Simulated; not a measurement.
## YTl: strain energy, fitted

YTl, Pm-3m, a = 3.803 Å. The structure is a COD entry; whether it is the stable form wasn't checked. The program: PBE, PAW, 420 eV, Γ-centred 12×12×12 mesh on 2 atoms, Gaussian smearing 0.10 eV; no spin polarisation. Series: equal strain along all axes, cell held, atoms fixed by symmetry; x is the strain in per cent. y is the free energy over the unstrained cell, V0 = 27.492 Å³/atom.

```tsv
x (%)	y (meV/atom)
-6.0	?
-4.0	77.50
-2.0	18.05
0.0	0.00
2.0	15.75
4.0	58.62
6.0	123.40
```

Question: Fit y = c2 x² + c3 x³ to the other rows, turn c2 into a modulus, and predict the missing energy.

Answer: Least squares on the rows shown. y = 4.2681 x² − 0.14117 x³. In eV per unit strain² c2 is 42.68; the stiffness is B for this strain (E = 9/2 B V0 ε², shape held): 2 × 42.68 × 160.2 / (9 × 27.492) = 55 GPa. At x = -6.0 the fit asked for gives 184.14 meV/atom. The run gave 189.34 meV/atom, so the fit is 5.20 meV/atom too low, 2.7 % of the span of the series, against an rms of 0.33 meV/atom on the fitted rows. The row lies outside the fitted range. With a term in x⁴ added, a fit to the same known rows predicts 187.06 meV/atom, which recovers part of the miss; the known rows don't hold the rest.

Spin–orbit coupling is left out, which can shift energies with elements as heavy as these.

Time and hardware: 7 of the runs behind this (PBE single point; inputs of 2 atoms) took 2.6 to 4.1 s of wall time each (median 3.5 s), on one thread (processor not recorded). The program was a development build.
